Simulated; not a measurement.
**Question.** Write an input for a single-point calculation of GdTiGe with PBE+U (U_eff = 6 eV on Gd 4f) (scalar-relativistic), a cutoff of 420 eV (density cutoff 4 times that), a Γ-centred 5×5×5 mesh and Gaussian smearing of 0.05 eV, with collinear spin, starting moments 7.00, 7.00, 0.00, 0.00, 0.00, 0.00 μB on the atoms in order. Forces, stress and eigenvalues are wanted, and also Löwdin populations, the open shells' occupation matrices. The structure:
```
Gd Ti Ge
1.0
    -2.0392525413    2.0392525413    7.7526712849
     2.0392525413   -2.0392525413    7.7526712849
     2.0392525413    2.0392525413   -7.7526712849
Gd Ti Ge
2 2 2
Direct
  0.3251000000 0.3251000000 0.0000000000
  0.6749000000 0.6749000000 0.0000000000
  0.5000000000 0.0000000000 0.5000000000
  0.0000000000 0.5000000000 0.5000000000
  0.1268000000 0.1268000000 0.0000000000
  0.8732000000 0.8732000000 0.0000000000
```

**Answer.** 
```yaml
crystal:
  lattice:
    - [-2.0392525413, 2.0392525413, 7.7526712849]
    - [2.0392525413, -2.0392525413, 7.7526712849]
    - [2.0392525413, 2.0392525413, -7.7526712849]
  atoms:
    - { symbol: Gd, position: [0.3251, 0.3251, 0.0], spin: 7.0 }
    - { symbol: Gd, position: [0.6749, 0.6749, 0.0], spin: 7.0 }
    - { symbol: Ti, position: [0.5, 0.0, 0.5] }
    - { symbol: Ti, position: [0.0, 0.5, 0.5] }
    - { symbol: Ge, position: [0.1268, 0.1268, 0.0] }
    - { symbol: Ge, position: [0.8732, 0.8732, 0.0] }
basis:
  ecutwfc: 420
  ecutrho_ratio: 4
kpoints:
  mp_grid: { grid: [5, 5, 5] }
hamiltonian:
  xc: pbe
  hubbard: { sites: [{ species: Gd, l: f, u_eff: 6.0 }] }
scf:
  occupations: { method: gaussian, width: 0.05 }
output:
  forces: true
  stress: true
  eigenvalues: true
  populations: true
  hubbard: { sites: [{ species: Gd, l: f }] }
magnetization:
  spin_polarized: true
```

Launched as:
```sh
dft run input.yaml --threads 4 --pin off --max-ram 8192MiB --backend cpu --events-out ev --progress --plain --runs-dir out
```

Run as written, it has 88 valence electrons, 2509 plane waves at Γ, 16 symmetry operations and 18 irreducible k-points; it took 27 SCF iterations in all. Run time: 28 s on 4 threads of Arm Neoverse V1, with other jobs on the host, peak memory 0.81 GiB.

The chain of runs began from a cell as deposited in COD, expanded in volume.
